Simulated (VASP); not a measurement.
# TlCl (Fm-3m) in VASP: further runs

One crystal, TlCl, is run at these levels: PBEsol; tasks: single point, relaxation of cell and atoms.

All numbers are computed with VASP 6.6.1; they aren't measurements. Logs are shortened: lines on timing, memory, paths and dates and some standing lists are left out, and cuts for length are marked.

**1. The structure**

Symmetry: Fm-3m, No. 225, cubic system. The conventional cell has a = 6.329 Å, b = 6.329 Å, c = 6.329 Å, α = 90.00°, β = 90.00°, γ = 90.00°. Tl (site symmetry m-3m) is surrounded by 6 Cl at 3.16 Å. Cl (site symmetry m-3m) is surrounded by 6 Tl at 3.16 Å.

The cell comes from a database or a generator and needn't be the stable form of this composition.

**2. Single point, PBEsol**

The input, INCAR:

```
PREC     = Accurate       # precision mode
ENCUT    = 520            # plane-wave cutoff, eV
EDIFF    = 1E-6           # SCF threshold, eV
ISMEAR   = 0              # smearing method
SIGMA    = 0.02           # smearing width, eV
LREAL    = False          # projectors in reciprocal space
LASPH    = True           # aspherical terms in the spheres
NELM     = 80             # most SCF steps
ALGO     = Normal         # electronic algorithm
ISIF     = 2              # what is computed and relaxed
LWAVE    = False          # write WAVECAR
LCHARG   = False          # write CHGCAR
GGA      = PS             # functional
NBANDS   = 17             # bands
```

The input, KPOINTS:

```
Automatic mesh
0
Gamma
  8 8 8
```

The input, POSCAR:

```
TlCl
1.0
    0.0000000000      3.1645797315      3.1645797315
    3.1645797315      0.0000000000      3.1645797315
    3.1645797315      3.1645797315      0.0000000000
Tl Cl
1 1
Direct
    0.0000000000      0.0000000000      0.0000000000
    0.5000000000      0.5000000000      0.5000000000
```

Potentials or basis: VASP PAW PBE potentials, release 64 (Tl_d, Cl).

On the command line:

```bash
cat potpaw_PBE.64/Tl_d/POTCAR potpaw_PBE.64/Cl/POTCAR > POTCAR
mpirun -np 1 vasp_std > vasp.out
```

OUTCAR:

```text
PREC = Accurate
   ENCUT = 520
   EDIFF = 1E-6
   ISMEAR = 0
   LREAL = False
   LASPH = True
   NELM = 80
   ISIF = 2
   GGA = PS

 ion  position               nearest neighbor table
   1  0.000  0.000  0.000-   2 3.16   2 3.16   2 3.16   2 3.16   2 3.16   2 3.16
   2  0.500  0.500  0.500-   1 3.16   1 3.16   1 3.16   1 3.16   1 3.16   1 3.16

  LATTYP: Found a face centered cubic cell.
 ALAT       =     6.3291594630

  Lattice vectors:

 A1 = (   0.0000000000,   3.1645797315,   3.1645797315)
 A2 = (   3.1645797315,   0.0000000000,   3.1645797315)
 A3 = (   3.1645797315,   3.1645797315,   0.0000000000)

Analysis of symmetry for initial positions (statically):
=====================================================================
 Subroutine PRICEL returns:
 Original cell was already a primitive cell.

 Routine SETGRP: Setting up the symmetry group for a
 face centered cubic supercell.

 Subroutine GETGRP returns: Found 48 space group operations
 (whereof 48 operations were pure point group operations)
 out of a pool of 48 trial point group operations.

The static configuration has the point symmetry O_h .

Analysis of symmetry for dynamics (positions and initial velocities):
=====================================================================
 Subroutine PRICEL returns:
 Original cell was already a primitive cell.

 Routine SETGRP: Setting up the symmetry group for a
 face centered cubic supercell.

 Subroutine GETGRP returns: Found 48 space group operations
 (whereof 48 operations were pure point group operations)
 out of a pool of 48 trial point group operations.

The dynamic configuration has the point symmetry O_h .

 Subroutine INISYM returns: Found 48 space group operations
 (whereof 48 operations are pure point group operations),
 and found     1 'primitive' translations

----------------------------------------------------------------------------------------

                                     Primitive cell

  volume of cell :      63.3838

  direct lattice vectors                    reciprocal lattice vectors
     0.000000000  3.164579731  3.164579731    -0.157998863  0.157998863  0.157998863
     3.164579731  0.000000000  3.164579731     0.157998863 -0.157998863  0.157998863
     3.164579731  3.164579731  0.000000000     0.157998863  0.157998863 -0.157998863

  length of vectors
     4.475391575  4.475391575  4.475391575     0.273662059  0.273662059  0.273662059

  position of ions in fractional coordinates (direct lattice)
     0.000000000  0.000000000  0.000000000
     0.500000000  0.500000000  0.500000000

  ion indices of the primitive-cell ions
   primitive index   ion index
                 1           1
                 2           2

----------------------------------------------------------------------------------------

 KPOINTS: Automatic mesh

Automatic generation of k-mesh.
 Grid dimensions read from file:
 generate k-points for:    8    8    8

 Generating k-lattice:

  Cartesian coordinates                     Fractional coordinates (reciprocal lattice)
    -0.019749858  0.019749858  0.019749858     0.125000000  0.000000000  0.000000000
     0.019749858 -0.019749858  0.019749858     0.000000000  0.125000000  0.000000000
     0.019749858  0.019749858 -0.019749858     0.000000000  0.000000000  0.125000000

  Length of vectors
     0.034207757  0.034207757  0.034207757

  Shift w.r.t. Gamma in fractional coordinates (k-lattice)
     0.000000000  0.000000000  0.000000000

 Subroutine IBZKPT returns following result:
 ===========================================

 Found     29 irreducible k-points:

 Following reciprocal coordinates:
            Coordinates               Weight
  0.000000  0.000000  0.000000      1.000000
  0.125000  0.000000  0.000000      8.000000
  0.250000  0.000000  0.000000      8.000000
  0.375000  0.000000  0.000000      8.000000
  0.500000  0.000000  0.000000      4.000000
  0.125000  0.125000  0.000000      6.000000
[... 16 lines left out ...]
  0.500000  0.250000  0.125000     48.000000
 -0.375000  0.250000  0.125000     24.000000
 [... further k-points ...]
   k-points           NKPTS =     29   k-points in BZ     NKDIM =     29   number of bands    NBANDS=     17
   number of dos      NEDOS =    301   number of ions     NIONS =      2
   total plane-waves  NPLWV =  46656
   dimension x,y,z NGX =    36 NGY =   36 NGZ =   36
   dimension x,y,z NGXF=    72 NGYF=   72 NGZF=   72
   ions per type =               1   1
   NGX,Y,Z   is equivalent  to a cutoff of  13.37, 13.37, 13.37 a.u.
   NGXF,Y,Z  is equivalent  to a cutoff of  26.75, 26.75, 26.75 a.u.
 SYSTEM =  unknown system
   PREC   = accura    normal or accurate (medium, high low for compatibility)
   ISTART =      0    job   : 0-new  1-cont  2-samecut
   ICHARG =      2    charge: 1-file 2-atom 10-const
   ISPIN  =      1    spin polarized calculation?
   LNONCOLLINEAR =      F non collinear calculations
   LSORBIT =      F    spin-orbit coupling
   LASPH  =      T    aspherical Exc in radial PAW
   ENCUT  =  520.0 eV  38.22 Ry    6.18 a.u.   8.32  8.32  8.32*2*pi/ulx,y,z
   NELM   =     80;   NELMIN=  2; NELMDL= -5     # of ELM steps
   EDIFF  = 0.1E-05   stopping-criterion for ELM
   LREAL  =      F    real-space projection
   EDIFFG = 0.1E-04   stopping-criterion for IOM
   NSW    =      0    number of steps for IOM
   IBRION =     -1    ionic relax: 0-MD 1-quasi-New 2-CG
   NFREE  =      0    steps in history (QN), initial steepest desc. (CG)
   ISIF   =      2    stress and relaxation
   ISYM   =      2    0-nonsym 1-usesym 2-fastsym
   POTIM  = 0.5000    time-step for ionic-motion
   TEBEG  =    0.0;   TEEND  =   0.0 temperature during run
   PSTRESS=    0.0 pullay stress
   NELECT =      20.0000    total number of electrons
   NUPDOWN=      -1.0000    fix difference up-down
   EMIN   =  10.00;   EMAX   =-10.00  energy-range for DOS
   EFERMI =   0.00;   METHOD = LEGACY
   ISMEAR =     0;   SIGMA  =   0.02  broadening in eV -4-tet -1-fermi 0-gaus
   EFERMI_NEDOS =   21; number of points for ismear=-14 and -15
   IALGO  =     38    algorithm
   IMIX   =      4    mixing-type and parameters
     AMIX     =   0.40;   BMIX     =  1.00
     AMIX_MAG =   1.60;   BMIX_MAG =  1.00
  volume/ion in A,a.u.               =      31.69       213.87
  Fermi-wavevector in a.u.,A,eV,Ry     =   1.114531  2.106158 16.900874  1.242179
  Thomas-Fermi vector in A             =   2.251127
   LORBIT       =      0    0 simple, 1 ext, 2 COOP (PROOUT), +10 PAW based schemes
   GGA     = PS    functional components
   LHFCALC =     F    Hartree Fock is set to
   AEXX    =    0.0000 exact exchange contribution
   IVDW    =     0    specifies the selected vdW correction
   LEPSILON=     F    determine dielectric tensor
   LRPA    =     F    only Hartree local field effects (RPA)
 non-spin polarized calculation
 Gauss-broadening in eV      SIGMA  =   0.02
  energy-cutoff  :      520.00
  volume of cell :       63.38
 maximum number of plane-waves:      1727
 NGX is ok and might be reduce to    36
   NGX = 17   NGY = 17   NGZ = 17

 number of electron      19.9999999 magnetization

 Free energy of the ion-electron system (eV)
  ---------------------------------------------------
  ext. energy  EPLUGINS =         0.00000000
  ---------------------------------------------------
  free energy    TOTEN  =        -6.47187046 eV

  energy without entropy =       -6.47187046  energy(sigma->0) =       -6.47187046

 E-fermi :   2.1982     XC(G=0):  -8.6439

 val. band max:        2.0444260083   @ k =   0.5000   0.0000   0.0000
 cond. band min:       4.1347066507   @ k =   0.5000   0.0000   0.0000
 fundamental gap:      2.0902806424
 Fermi energy:         2.1981889565

 k-point     1 :       0.0000    0.0000    0.0000
  band No.  band energies     occupation
      1     -12.0995      2.00000
      2      -7.8073      2.00000
      3      -7.8073      2.00000
      4      -7.8073      2.00000
      5      -7.7874      2.00000
      6      -7.7874      2.00000
[... 9 lines left out ...]
     16      10.7595      0.00000
     17      11.9141      0.00000

 k-point     2 :       0.1250    0.0000    0.0000
  band No.  band energies     occupation
      1     -12.0707      2.00000
      2      -7.8076      2.00000
      3      -7.8049      2.00000
      4      -7.8049      2.00000
      5      -7.7905      2.00000
      6      -7.7905      2.00000
[... 9 lines left out ...]
     16      11.0885      0.00000
     17      12.9686      0.00000

 k-point     3 :       0.2500    0.0000    0.0000
  band No.  band energies     occupation
      1     -11.9996      2.00000
      2      -7.8188      2.00000
      3      -7.8188      2.00000
      4      -7.8091      2.00000
      5      -7.7776      2.00000
      6      -7.7776      2.00000
[... 9 lines left out ...]
     16      11.8092      0.00000
     17      14.5028      0.00000

 k-point     4 :       0.3750    0.0000    0.0000
  band No.  band energies     occupation
      1     -11.9260      2.00000
      2      -7.8372      2.00000
      3      -7.8372      2.00000
      4      -7.8123      2.00000
      5      -7.7600      2.00000
      6      -7.7600      2.00000
[... 9 lines left out ...]
     16      12.8409      0.00000
     17      14.2827      0.00000
[... 343 lines left out ...]
      1     -11.9649      2.00000
      2      -7.8138      2.00000
      3      -7.8071      2.00000
      4      -7.8011      2.00000
      5      -7.7750      2.00000
      6      -7.7537      2.00000
[... 9 lines left out ...]
     16      13.0099      0.00000
     17      13.7314      0.00000

 k-point    23 :       0.5000    0.2500    0.1250
  band No.  band energies     occupation
      1     -11.9184      2.00000
      2      -7.8176      2.00000
      3      -7.8053      2.00000
      4      -7.7969      2.00000
      5      -7.7598      2.00000
      6      -7.7383      2.00000
[... 9 lines left out ...]
     16      13.4953      0.00000
     17      14.2768      0.00000

 k-point    24 :      -0.3750    0.2500    0.1250
  band No.  band energies     occupation
      1     -11.8990      2.00000
      2      -7.8230      2.00000
      3      -7.7989      2.00000
      4      -7.7966      2.00000
      5      -7.7507      2.00000
      6      -7.7343      2.00000
[... 9 lines left out ...]
     16      14.0754      0.00000
     17      14.2465      0.00000

 [... further k-points ...]
[... 5 lines left out ...]
  --------------------------------------------------------------------------------------
  -------------------------------------------------------------------------------------
  Total       -0.0055926     -0.0055926     -0.0055926      0.0000000     -0.0000000      0.0000000
  in kB       -0.1413652     -0.1413652     -0.1413652      0.0000000     -0.0000000      0.0000000
  external PRESSURE =      -0.1413652 kB  Pullay stress =       0.0000000 kB

 VOLUME and BASIS-vectors are now :
 -----------------------------------------------------------------------------
  energy-cutoff  :      520.00
  volume of cell :       63.38
      direct lattice vectors                 reciprocal lattice vectors
     0.000000000  3.164579731  3.164579731    -0.157998863  0.157998863  0.157998863
     3.164579731  0.000000000  3.164579731     0.157998863 -0.157998863  0.157998863
     3.164579731  3.164579731  0.000000000     0.157998863  0.157998863 -0.157998863

 POSITION                                       TOTAL-FORCE (eV/Angst)
 -----------------------------------------------------------------------------------
      0.00000      0.00000      0.00000         0.000000      0.000000      0.000000
      3.16458      3.16458      3.16458        -0.000000     -0.000000     -0.000000
 -----------------------------------------------------------------------------------
    total drift:                                0.000000      0.000000      0.000000

  FREE ENERGIE OF THE ION-ELECTRON SYSTEM (eV)
  ---------------------------------------------------
  free  energy   TOTEN  =        -6.4718704600 eV

  energy  without entropy=       -6.4718704600  energy(sigma->0) =       -6.47187046
```

Wall time 25 s (1 thread of Intel Xeon Platinum 8559C (Emerald Rapids), shared host); peak memory 0.21 GiB.

Results:

```yaml
Free_energy: -6.4719 eV
Pressure: 0.0 GPa
Band_gap_on_the_k_mesh: 2.09 eV, direct
```

Levels at points of the mesh, in eV from the valence-band top:
| k point | band 7 | band 8 | band 9 | band 10 | band 11 | band 12 | band 13 | band 14 |
| --- | --- | --- | --- | --- | --- | --- | --- | --- |
| (0.00, 0.00, 0.00) | -4.21 | -2.12 | -2.12 | -2.12 | 6.95 | 6.95 | 6.95 | 8.72 |
| (0.50, 0.00, 0.00) | -5.39 | -1.91 | -1.91 | 0.00 | 2.09 | 4.58 | 4.58 | 9.26 |
| (0.50, 0.50, 0.00) | -3.70 | -3.48 | -2.63 | -2.63 | 4.93 | 6.16 | 6.24 | 6.24 |

Caveat: the PAW data sets were made with another functional, which shifts forces and pressure a little; spin-orbit coupling is left out, which as a rule narrows the gap of such compounds by several tenths of an eV. A k mesh can miss the band edges.

**3. Relaxation of cell and atoms, PBEsol**

This run uses another cell than the first one, of 33.37 Å³/atom, 1.053 times its volume.

The input, INCAR:

```
SYSTEM = TlCl
ALGO = Normal
EDIFF = 1E-6
EDIFFG = -0.005
ENCUT = 600
GGA = PS
IBRION = 2
ISIF = 3
ISMEAR = 0
LASPH = .True.
LCHARG = .False.
LREAL = .False.
LWAVE = .False.
NELM = 80
NSW = 100
PREC = Accurate
SIGMA = 0.02
```

The input, KPOINTS:

```
k-points
0
Gamma
  8 8 8
  0 0 0
```

The input, POSCAR:

```
TlCl
1.0
    0.0000000000      3.2195507644      3.2195507644
    3.2195507644      0.0000000000      3.2195507644
    3.2195507644      3.2195507644      0.0000000000
Tl Cl
1 1
Direct
    0.0000000000      0.0000000000      0.0000000000
    0.5000000000      0.5000000000      0.5000000000
```

Potentials or basis: VASP PAW PBE potentials, release 64 (Tl_d, Cl).

On the command line:

```bash
cat potpaw_PBE.64/Tl_d/POTCAR potpaw_PBE.64/Cl/POTCAR > POTCAR
mpirun -np 1 vasp_std > vasp.out
```

Run time: 61 s. Hardware: 1 thread of Intel Xeon Platinum 8559C (Emerald Rapids), shared host; peak memory 0.22 GiB.

The run converged. Its results:

```
Free energy                            : -6.4723 eV
Relaxed volume                         : 31.74 Å³/atom
Relaxed cell                           : a = 4.478 Å, b = 4.478 Å, c = 4.478 Å, α = 60.00°, β = 60.00°, γ = 60.00°
Space group after relaxing (to 0.05 Å) : Fm-3m (No. 225)
Energy gained by relaxing              : 5.4 meV/atom
Ionic steps                            : 3
Pressure after relaxing                : 0.0 GPa
Band gap on the k mesh                 : 2.10 eV, direct
```

The path:
| step | energy change (eV) | largest force (eV/Å) | pressure (GPa) | volume (Å³) |
| --- | --- | --- | --- | --- |
| 1 | 0.0000 | 0.0000 | -1.03 | 66.74 |
| 2 | -0.0093 | 0.0000 | -0.41 | 64.68 |
| 3 | -0.0109 | 0.0000 | 0.01 | 63.48 |

Final structure:
```
Tl Cl
1.0
     0.00000    3.16626    3.16626
     3.16626    0.00000    3.16626
     3.16626    3.16626    0.00000
Tl Cl
1 1
Direct
  0.00000 0.00000 0.00000
  0.50000 0.50000 0.50000
```

Levels at points of the mesh, in eV from the valence-band top:
```tsv
k point	band 8	band 9	band 10	band 11	band 12	band 13
(0.00, 0.00, 0.00)	-2.11	-2.11	-2.11	6.95	6.95	6.95
(0.50, 0.00, 0.00)	-1.91	-1.91	0.00	2.10	4.58	4.58
(0.50, 0.50, 0.00)	-3.47	-2.62	-2.62	4.93	6.16	6.24
```

Caveat: the PAW data sets were made with another functional, which shifts forces and pressure a little; spin-orbit coupling is left out, which as a rule narrows the gap of such compounds by several tenths of an eV. A k mesh can miss the band edges.
